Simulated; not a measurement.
## HfRu: a sweep of one setting

```
CELL_PARAMETERS angstrom
3.22500 0.00000 0.00000
0.00000 3.22500 0.00000
0.00000 0.00000 3.22500
ATOMIC_POSITIONS crystal
Hf 0.00000 0.00000 0.00000
Ru 0.50000 0.50000 0.50000
```

Atoms are numbered in the order listed.

The cell is COD entry 1523508, as deposited and not checked against the literature; nothing was relaxed.

Spin–orbit coupling is left out, though it moves levels of the heavy atoms by tenths of an eV or more.

The calculation used an electronic-structure code, DFT, PBE, PAW with the program's default frozen-core files, scalar-relativistic.

The runs use a Γ-centred 11×11×11 k mesh, Fermi–Dirac smearing of 0.08 eV, cutoff 420 eV, no spin polarisation. One setting is then changed at a time.

```
         k mesh  free energy less the base's (meV/atom)  P (GPa)
11×11×11 (base)                                     0.0     4.43
          3×3×3                                    -102     5.23
          6×6×6                                    24.5     4.82
          8×8×8                                     5.9     4.30
       15×15×15                                    -0.5     4.36
```

Timing: 5 timed runs behind this (inputs of 2 atoms) took 3.3 to 16 s of wall time each (median 4.6 s), on one thread of Arm Neoverse V1 (where recorded). Some hosts were shared, so the times are rough. The program was a development build.
